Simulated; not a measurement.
## A run on Ti₄O₅ that went wrong

The input below was meant for crystalline Ti₄O₅, with PBE, plane waves and PAW.

```yaml
crystal:
  lattice:
    - [-3.3061679222, 3.3061679222, 2.0752854791]
    - [3.3061679222, -3.3061679222, 2.0752854791]
    - [3.3061679222, 3.3061679222, -2.0752854791]
  atoms:
    - { symbol: Ti, position: [0.6086975175, 0.2165475175, 0.825245035] }
    - { symbol: Ti, position: [0.2165475175, 0.3913024825, 0.60785] }
    - { symbol: Ti, position: [0.7834524825, 0.6086975175, 0.39215] }
    - { symbol: Ti, position: [0.3913024825, 0.7834524825, 0.174754965] }
    - { symbol: O, position: [0.908870145, 0.3107496375, 0.2196197825] }
    - { symbol: O, position: [0.3107496375, 0.091129855, 0.4018794925] }
    - { symbol: O, position: [0.6892503625, 0.908870145, 0.5981205075] }
    - { symbol: O, position: [0.091129855, 0.6892503625, 0.7803802175] }
    - { symbol: O, position: [0.5, 0.5, 0.0] }
basis:
  ecutwfc: 420
kpoints:
  mp_grid: { grid: [10, 10, 10] }
hamiltonian:
  xc: pbe
  hubbard: { sites: [{ species: O, l: d, u_eff: 4.0 }] }
scf:
  occupations: { method: gaussian, width: 0.1 }
output:
  forces: true
  stress: true
  eigenvalues: true
```

Command:

```bash
dft run input.yaml --threads 2 --pin off --max-ram 5120MiB --backend cpu --events-out ev --progress --plain --runs-dir out
```

From the log:

```text
Error: inconsistent input (hamiltonian.hubbard.sites[].l, hamiltonian.hubbard.sites[].shell): the file of O doesn't list 3d, and it can't be added: PBE doesn't bind the shell 3d of the free atom, whose level lies at +0.76 eV. Type an atom or ion with it (hamiltonian.pseudopotentials.projection_atoms), take another file or name another shell
```

**Question.** Name the fault and the cure.

**Answer.** The fault is a Hubbard U on a shell that the atom lacks. The term needs an orbital to project on. The cure is the entry removed.

Mended input, as a difference:

```diff
 hamiltonian:
-  hubbard: { sites: [{ species: O, l: d, u_eff: 4.0 }] }
```

The mended run converges, with a pressure of 2.58 GPa, a largest force of 0.119 eV/Å, no gap.

Time of the mended run: 75 s on 2 threads of Intel(R) Xeon(R) Processor @ 2.50GHz (Skylake/Cascade Lake), on a shared host, peak memory 0.69 GiB.